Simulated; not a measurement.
Input and command of a calculation (plane waves; scalar-relativistic PAW potentials unless the input names others):

```yaml
crystal:
  lattice:
    - [-2.0625, 2.0625, 4.921]
    - [2.0625, -2.0625, 4.921]
    - [2.0625, 2.0625, -4.921]
  atoms:
    - { symbol: "Y", position: [0.0, 0.0, 0.0] }
    - { symbol: Si, position: [0.375, 0.375, 0.0] }
    - { symbol: Si, position: [0.625, 0.625, 0.0] }
    - { symbol: Pd, position: [0.75, 0.25, 0.5] }
    - { symbol: Pd, position: [0.25, 0.75, 0.5] }
kpoints:
  mp_grid: { grid: [12, 12, 12] }
hamiltonian:
  xc: lda
  hubbard: { sites: [{ species: "Y", l: d, u_eff: 5.0 }], double_counting: amf }
scf:
  occupations: { method: gaussian, width: 0.1 }
output:
  forces: true
  eigenvalues: true
  stress: true
```

```bash
dft run input.yaml --threads 1 --pin off --max-ram 2560MiB --backend cpu --events-out ev --progress --plain --runs-dir out
```

Abridged log:
```
Y: projections on atomic orbitals take those of the free atom [Ar 3d10] 4s2 4p6 4d1 5s2, of charge +0.00 (hamiltonian.pseudopotentials.projection_atoms); the dataset's partial waves leave at most 3.7e-6 of an orbital's norm unspanned inside its sphere
Si: projections on atomic orbitals take those of the free atom [Ne] 3s2 3p2, of charge +0.00 (hamiltonian.pseudopotentials.projection_atoms); the dataset's partial waves leave at most 6.1e-8 of an orbital's norm unspanned inside its sphere
Pd: projections on atomic orbitals take those of the free atom [Ar 3d10] 4s2 4p6 4d10, of charge +0.00 (hamiltonian.pseudopotentials.projection_atoms); the dataset's partial waves leave at most 1.0e-5 of an orbital's norm unspanned inside its sphere
Pseudopotentials: kind: paw
Pseudopotential: Y, paw, valence charge 11, recommended cutoff 420 eV (normal)
Pseudopotential: Si, paw, valence charge 4, recommended cutoff 420 eV (normal)
Pseudopotential: Pd, paw, valence charge 18, recommended cutoff 420 eV (normal)
Functional definition: SPW92
Crystal: 5 atoms, lattice volume = 83.734 Å³
Basis set: ecut = 420 eV, 1661 PW (Γ)
Bands: 33, of which v1, the nominal top of the filled ones, is band 28 counted from 1 (27 counted from 0)
Symmetry: 16 space group operations
Space group: I4/mmm (ITA 139), of the structure as read, at distance tolerance 4.4e-5 Å
k-points: 163 of 1728
Initial density: superposition of atomic densities (chi_scale 0.1, normalization cell, long waves kept (reshape's long-wave potential 0.00 eV rms))
Initial wavefunctions: pseudopotential atomic-orbital guess
Functional: x = slater, c = lda
SCF iter   1: F=—  HF=-18679.976512 eV  |F-HF|=—  |Δ(HF+E_count)|=         —  Δρ=3.63e-1  dr2=2.26e2  ethr=3.10e-3  ⟨swp⟩=5.5  Hψ=21158  notcnv=0
SCF iter   2: F=—  HF=-18660.825589 eV  |F-HF|=—  |Δ(HF+E_count)|=    1.92e1  Δρ=1.57e-1  dr2=1.86e1  ethr=3.10e-3  ⟨swp⟩=4.9  Hψ=16897  notcnv=0  defer=72
SCF iter   3: F=—  HF=-18657.354925 eV  |F-HF|=—  |Δ(HF+E_count)|=    3.47e0  Δρ=4.49e-2  dr2=1.35e0  ethr=3.10e-3  ⟨swp⟩=3.3  Hψ=12720  notcnv=0  defer=149
SCF iter   4: F=—  HF=-18657.180578 eV  |F-HF|=—  |Δ(HF+E_count)|=   1.74e-1  Δρ=9.15e-3  dr2=1.77e-1  ethr=2.46e-3  ⟨swp⟩=2.6  Hψ=10588  notcnv=0  defer=145
SCF iter   5: F=—  HF=-18657.154666 eV  |F-HF|=—  |Δ(HF+E_count)|=   2.59e-2  Δρ=3.98e-3  dr2=3.60e-2  ethr=3.22e-4  ⟨swp⟩=2.5  Hψ=7834  notcnv=0  defer=145
SCF iter   6: F=—  HF=-18657.150279 eV  |F-HF|=—  |Δ(HF+E_count)|=   4.39e-3  Δρ=1.44e-3  dr2=4.43e-3  ethr=6.54e-5  ⟨swp⟩=1.8  Hψ=5612  notcnv=0  defer=145
SCF iter   7: F=—  HF=-18657.149763 eV  |F-HF|=—  |Δ(HF+E_count)|=   5.16e-4  Δρ=4.25e-4  dr2=4.23e-4  ethr=8.05e-6  ⟨swp⟩=1.9  Hψ=6213  notcnv=0  defer=144
SCF iter   8: F=—  HF=-18657.149704 eV  |F-HF|=—  |Δ(HF+E_count)|=   5.88e-5  Δρ=1.52e-4  dr2=5.62e-5  ethr=7.69e-7  ⟨swp⟩=2.0  Hψ=6177  notcnv=0  defer=144
SCF iter   9: F=—  HF=-18657.149698 eV  |F-HF|=—  |Δ(HF+E_count)|=   5.97e-6  Δρ=8.91e-5  dr2=1.73e-5  ethr=1.02e-7  ⟨swp⟩=1.7  Hψ=5579  notcnv=0  defer=144
SCF iter  10: F=—  HF=-18657.149695 eV  |F-HF|=—  |Δ(HF+E_count)|=   3.06e-6  Δρ=1.17e-5  dr2=1.93e-7  ethr=3.14e-8  ⟨swp⟩=2.0  Hψ=7257  notcnv=0  defer=144
SCF iter  11: F=-18657.149695 eV  HF=-18657.149695 eV  |F-HF|=3.49e-10  |Δ(HF+E_count)|=   2.05e-8  Δρ=1.09e-6  dr2=1.20e-9  ethr=1.82e-10  ⟨swp⟩=9.4  Hψ=24701  notcnv=0
SCF 1 converged in 11 iterations: F = -18657.149695 eV  dr2 = 1.20e-9
SCF converged after 11 iterations
Free energy (F): -18657.149695 eV
Harris-Foulkes:  -18657.149695 eV  (|F-HF|=3.49e-10)
Internal energy: -18657.135968 eV  (E = F + TS)
E sigma→0 (E₀):  -18657.142832 eV
Entropy (-TS):   -0.013727 eV (-2.745 meV/atom)
Fermi energy:    14.389380 eV
DFT+U double counting: amf (around mean field; hamiltonian.hubbard.double_counting)
--- Forces (eV/Å), atoms counted from 1 ---
  atom   1  Y      0.00000000     0.00000000     0.00000000
  atom   2  Si     0.00000000     0.00000000     0.98283941
  atom   3  Si     0.00000000     0.00000000    -0.98283941
  atom   4  Pd     0.00000000     0.00000000     0.00000000
  atom   5  Pd     0.00000000     0.00000000     0.00000000
--- Stress (GPa, compression-positive) ---
       -1.481709       0.000000       0.000000
        0.000000      -1.481709       0.000000
        0.000000       0.000000      -5.160693
  P = ⅓ Tr σ = -2.7080 GPa (-27.080 kbar)
Occupation matrices written to <dir>
```

Apart from outputs and empty bands, the input differs from a reference run on usual settings in hamiltonian.hubbard: not typed → {"sites": [{"species": "Y", "l": "d", "u_eff": 5.0}], "double_counting": "amf"}; hamiltonian.xc: "pbe" → "lda"; basis.ecutwfc: 420 → not typed. The reference, at the same geometry (not necessarily relaxed), gave pressure 5.86 GPa, largest force 1.459 eV/Å, no gap on the mesh. This run converged in 11 SCF iterations (reference: 6) with a total energy on another zero, pressure -2.71 GPa, largest force 0.983 eV/Å, no gap on the mesh.

The run took 33 s on 1 thread of Arm Neoverse V2 (shared host), peak memory 0.88 GiB.